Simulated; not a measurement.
Set up this calculation, as the native input.

```
Task                                : band structure
Functional                          : r2SCAN
Potentials or basis                 : built-in PAW
Cutoff                              : 500 eV (not typed: the program's choice for these potentials)
k mesh                              : 7 × 7 × 7
Occupations                         : fermi-dirac, width 0.05 eV
Spin                                : collinear spin, ferromagnetic start
Starting moments                    : [1.0, 0.0, 0.0, 0.0, 0.0] μB
Path                                : [["G", "X", "M", "G", "R", "X"], ["M", "R"]]
Points for each segment of the path : 14
```

KNiF3:

```
Ni K F
1.0
     4.00000    0.00000    0.00000
     0.00000    4.00000    0.00000
     0.00000    0.00000    4.00000
Ni K F
1 1 3
Direct
  0.50000 0.50000 0.50000
  0.00000 0.00000 0.00000
  0.50000 0.00000 0.50000
  0.00000 0.50000 0.50000
  0.50000 0.50000 0.00000
```

The input as run:

input.yaml

```yaml
crystal:
  lattice:
    - [4.0, 0.0, 0.0]
    - [0.0, 4.0, 0.0]
    - [0.0, 0.0, 4.0]
  atoms:
    - { symbol: Ni, position: [0.5, 0.5, 0.5], spin: 1.0 }
    - { symbol: K, position: [0.0, 0.0, 0.0] }
    - { symbol: F, position: [0.5, 0.0, 0.5] }
    - { symbol: F, position: [0.0, 0.5, 0.5] }
    - { symbol: F, position: [0.5, 0.5, 0.0] }
hamiltonian:
  xc: r2scan
  pseudopotentials: { kind: paw }
magnetization:
  spin_polarized: true
kpoints:
  mp_grid: { grid: [7, 7, 7] }
  band_path:
    path:
      - [[0.0, 0.0, 0.0], [0.0, 0.5, 0.0], [0.5, 0.5, 0.0], [0.0, 0.0, 0.0], [0.5, 0.5, 0.5], [0.0, 0.5, 0.0]]
      - [[0.5, 0.5, 0.0], [0.5, 0.5, 0.5]]
    npoints: 14
scf:
  occupations: { method: fermi_dirac, width: 0.05 }
  n_extra_bands: 12
output:
  forces: true
  stress: true
  eigenvalues: true
  fatbands: true
  write_density: true
  write_potential: true
  elf: true
  volumetric_format: npy
```

Potentials or basis: built-in PAW.

The run is started by

```console
$ dft run input.yaml --threads 2 --pin off --max-ram 5632MiB --backend cpu --events-out ev --progress --plain --runs-dir out
```

It gave:

The pressure is 0.6 GPa. The band gap on the k mesh is 2.58 eV, indirect (least direct gap 2.86 eV), the band gap along the path is 2.47 eV, indirect (least direct gap 2.75 eV) and the net moment is 2.00 μB per cell. The absolute moment is 2.03 μB per cell and the site moments are Ni +1.74; K -0.00; F +0.07 μB.

Caveat: the magnetic or orbital state may not be the lowest; the k mesh misses the band edges, so the gap on the mesh is wider than the one along the path; a cell with one magnetic atom can't hold antiferromagnetic order, which such compounds often take; the PAW data sets come from PBE, with cores solved anew for the run's functional, which leaves a small shift of forces and pressure.

It took 13 s on 2 threads of Intel(R) Xeon(R) 6975P-C (Granite Rapids) (shared host), peak memory 0.6 GiB.
